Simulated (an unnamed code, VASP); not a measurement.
# Two plane-wave programs on GaAs

INCAR

```
SYSTEM = GaAs
ALGO = Normal
EDIFF = 1E-6
ENCUT = 520
GGA = PE
ISIF = 2
ISMEAR = 0
LASPH = .True.
LCHARG = .True.
LELF = .True.
LREAL = .False.
LVHAR = .True.
LWAVE = .False.
NELM = 60
PREC = Accurate
SIGMA = 0.02
```

KPOINTS

```
k-points
0
Gamma
  8 8 4
  0 0 0
```

File POSCAR:

```
GaAs
1.0
    3.9935904432      0.0000000000      0.0000000000
   -1.9967952216      3.4585507761      0.0000000000
    0.0000000000      0.0000000000      6.5861091900
As Ga
2 2
Direct
    0.6666666667      0.3333333333      0.8740159000
    0.3333333333      0.6666666667      0.3740159000
    0.6666666667      0.3333333333      0.4999841000
    0.3333333333      0.6666666667      0.9999841000
```

The input input.yaml:

```yaml
crystal:
  lattice:
    - [3.9935904432, 0.0, 0.0]
    - [-1.9967952216, 3.4585507761, 0.0]
    - [0.0, 0.0, 6.58610919]
  atoms:
    - { symbol: As, position: [0.6666666667, 0.3333333333, 0.8740159] }
    - { symbol: As, position: [0.3333333333, 0.6666666667, 0.3740159] }
    - { symbol: Ga, position: [0.6666666667, 0.3333333333, 0.4999841] }
    - { symbol: Ga, position: [0.3333333333, 0.6666666667, 0.9999841] }
hamiltonian:
  xc: pbe
  pseudopotentials: { kind: paw }
kpoints:
  mp_grid: { grid: [8, 8, 4] }
scf:
  occupations: { method: gaussian, width: 0.02 }
output:
  forces: true
  stress: true
  eigenvalues: true
  write_density: true
  write_potential: true
  elf: true
  volumetric_format: npy
```

Measurements of this composition are mostly on another form, of space group No. 216.

Alike in both runs: task single point; functional PBE; k mesh 8 × 8 × 4; occupations gaussian, width 0.02 eV; no spin polarisation.

```csv
,VASP,unnamed code
version,VASP 6.6.1,unnamed code
potentials or method,"VASP PAW PBE potentials, release 64 (As, Ga_d)",unnamed-code PAW
plane-wave cutoff (eV),520,420
valence electrons in the cell,36,56
```

```csv
,VASP,unnamed code,unnamed code less VASP
gap on the k mesh at the Fermi level (eV),0.47,0.47,-0.004
least direct gap on the mesh (eV),0.47,0.47,-0.004
pressure (GPa),2.9,2.7,-0.16
largest component of the traceless stress (GPa),0.07,0.08,+0.007
rms of the force components (eV/Å),0.009,0.008,-0.0005
```

Atom by atom the forces differ by 0.000 eV/Å (rms over components). With one functional, cell and mesh, what is left measures potentials, basis and numerics. The two sets of potentials don't hold the same shells in valence.

A k mesh can miss the band edges.

Cost of the runs:

|  | VASP | unnamed code |
| --- | --- | --- |
| wall time | not given | 9.8 s |
| run on | 1 core | 2 threads |
| processor | Intel Xeon Platinum 8259CL (Skylake/Cascade Lake) | Intel Xeon at 2.5 GHz (Skylake/Cascade Lake) |
| launch command | `mpirun -np 1 vasp_std > vasp.out` | `dft run input.yaml --threads 2 --pin off --max-ram 5632MiB --backend cpu --events-out ev --progress --plain --runs-dir out` |

Each run was timed once on a shared host, so it is rough. A run may also have computed things that aren't shown. The unnamed code was a development build.
